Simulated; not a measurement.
**CaH3Pd: convergence with smearing width**

CaH3Pd:

```
CELL_PARAMETERS angstrom
3.70672 0.00000 0.00000
0.00000 3.70672 0.00000
0.00000 0.00000 3.70672
ATOMIC_POSITIONS crystal
Pd 0.99123 0.00970 0.99793
Ca 0.49994 0.49009 0.49337
H 0.00115 0.99431 0.51105
H 0.99283 0.50305 0.00747
H 0.49372 0.99243 0.99858
```

The cell comes from a database or a generator and needn't be the stable form of this composition.

The cell isn't the ideal one: atoms moved at random, drawn with an rms of 0.05 Å.

| Item | Value |
| --- | --- |
| Program | unnamed code |
| Task | convergence study |
| Functional | LDA |
| Potentials or basis | built-in PAW |
| Cutoff | 420 eV (not typed: the program's choice for these potentials) |
| k mesh | 5 × 5 × 5 |
| Occupations | gaussian, width 0.3 eV |
| Spin | no spin polarisation |

These are the settings of the first run; the series varies smearing width, with any setting tied to it.

Hardware: 2 threads of Arm Neoverse V1, on a shared host.

**Question.** The values tried are 0.3 eV, 0.2 eV, 0.15 eV, 0.1 eV, 0.05 eV, 0.025 eV, 0.01 eV, 0.005 eV, loosest first. From which on does the energy stay within 1 meV/atom of the tightest run that finished?

**Answer.** From 0.1 eV on.

```
smearing width  energy less the tightest run, at zero smearing (meV/atom)  largest force (eV/Å)  SCF cycles  CPU time (s)  peak memory (GiB)
        0.3 eV                                                      -2.83                 0.323           8           8.1               0.35
        0.2 eV                                                      -2.06                 0.324           8           7.8               0.35
       0.15 eV                                                      -1.35                 0.324           7           8.2               0.35
        0.1 eV                                                      -0.73                 0.325           7           7.8               0.35
       0.05 eV                                                      -0.37                 0.326           8           7.7               0.35
      0.025 eV                                                      -0.17                 0.326           8           7.8               0.35
       0.01 eV                                                      -0.04                 0.326           8           8.7               0.35
      0.005 eV                                                       0.00                 0.325           9           8.5               0.35
```

Against the tightest run, the largest force stays within 0.005 eV/Å from 0.3 eV on. Narrower smearing needs a denser k mesh, so at a fixed mesh the narrowest width isn't the most accurate. The tightest run that finished is the yardstick and may itself not be fully converged.

Caveat, for the tightest run too: the PAW data sets come from PBE, with cores solved anew for the run's functional, which leaves a small shift of forces and pressure.
